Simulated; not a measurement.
# Li3Mg: what symmetry allows forces and stress to be

```yaml
crystal:
  lattice:
    - [3.10963, 0.00000, 0.00000]
    - [0.00000, 5.14015, -0.30332]
    - [0.00000, -0.31662, 5.62564]
  atoms:
    - { symbol: Li, position: [0.00000, 0.00535, 0.99617] }
    - { symbol: Li, position: [0.50000, 0.00125, 0.49208] }
    - { symbol: Li, position: [0.50000, 0.50319, 0.83590] }
    - { symbol: Mg, position: [0.00000, 0.49022, 0.34252] }
```

All numbers below come from an electronic-structure code, DFT PBE, scalar-relativistic, plane waves, PAW.

Plane waves to 420 eV, a k mesh through Γ of 14×8×8 on the computed 4-atom cell and Gaussian smearing (0.10 eV); no spin polarisation.

This distorted cell has space group Pm, with 2 operations.

**Question.** Without a calculation: in which directions can each atom feel a force?

**Answer.** A force must be left unchanged by every operation that keeps its atom in place, so it lies in the space that those operations leave fixed. Atoms that the group maps onto each other feel forces of one size.
| atom | site symmetry | operations at the site | equivalent to atom | allowed force (Cartesian) |
| --- | --- | --- | --- | --- |
| Li1 | m | 2 | 1 | in the plane normal to (1.00, 0.00, 0.00) |
| Li2 | m | 2 | 2 | in the plane normal to (1.00, 0.00, 0.00) |
| Li3 | m | 2 | 3 | in the plane normal to (1.00, 0.00, 0.00) |
| Mg4 | m | 2 | 4 | in the plane normal to (1.00, 0.00, 0.00) |

That leaves 8 independent force components of 12, tied by 2 conditions that the forces sum to zero, so 6 remain. A relaxation in this cell that keeps the symmetry moves the atoms in these directions alone.

**Question.** And the stress tensor?

**Answer.** It must be invariant under the point group, which leaves 4 independent components: xz, xy vanish.

**Question.** Do the computed values obey this?

**Answer.** Yes. Forces (eV/Å):
```
Li1  0.000 -0.070 -0.002
Li2  0.000 -0.008  0.011
Li3  0.000 -0.023  0.006
Mg4  0.000  0.101 -0.015
```

Stress (GPa, compression positive, xx yy zz yz xz xy): -0.91 -0.74 -2.55 0.66 0.00 0.00. The program imposes the same operations on density, forces and stress, so this confirms the analysis and is no independent test of the calculation.

Time and hardware: the PBE single point behind this (4 atoms in its input) took 57 s of wall time on one thread (processor not recorded). The command was `dft run input.yaml --threads 1 --pin off --max-ram 1331MiB --backend cpu --events-out ev --progress --plain --runs-dir out`. The program was a development build.
